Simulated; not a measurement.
# Zr2Ni: computed properties

The calculation used DFT PBEsol, scalar-relativistic, plane waves, PAW.

Plane waves to 420 eV, a k mesh through Γ of 10×10×10 on the computed 6-atom cell and Gaussian smearing (0.10 eV); no spin polarisation.

The structure is relaxed at this level of theory with its symmetry kept. Whether it is the stable form of this composition wasn't checked.

Symmetry: I4/mcm, No. 140, tetragonal system. Conventional cell: a = 6.421 Å, b = 6.421 Å, c = 5.147 Å, α = 90.00°, β = 90.00°, γ = 90.00°. Around Zr (site symmetry m2m) lie 4 Ni at 2.73 Å and 3 Zr at 2.96 to 3.02 Å. Ni (site symmetry 422) has 2 Ni at 2.57 Å and 8 Zr at 2.73 Å as nearest neighbours.

```
Volume per atom                                                   : 17.69 Å³
Formation energy from the elements' standard states (uncorrected) : -0.351 eV/atom
Kohn–Sham band gap                                                : none (metal)
Density of states at the Fermi level                              : 8.03 states/eV per cell
Löwdin character within 0.5 eV of the Fermi level                 : Zr 4d 71 %, Ni 3d 13 %, unprojected 7 %
Bulk modulus                                                      : 129 GPa
Its pressure derivative                                           : 3.8
Bader charges (e)                                                 : Zr (4 in the cell) 0.63, Ni (2 in the cell) -1.27
```

Spin polarisation was left out, and a magnetic state may lie lower.

A ferromagnetic start lost its moments in a first run, so spin was left out; other magnetic orders weren't tried.

Run times: 8 of the runs behind this took 1.2 s to 6.9 min of wall time each (median 4.8 min), on 1 to 4 threads of Arm Neoverse N1 (where recorded). Of these: PBEsol fixed-volume relaxation (4 runs), 4 to 5.1 min each on one thread; PBEsol single point, 4.9 min on one thread; PBEsol cell relaxation, 6.9 min on one thread. Each time covers all that its run computed. Some hosts were shared, and the program was a development build.
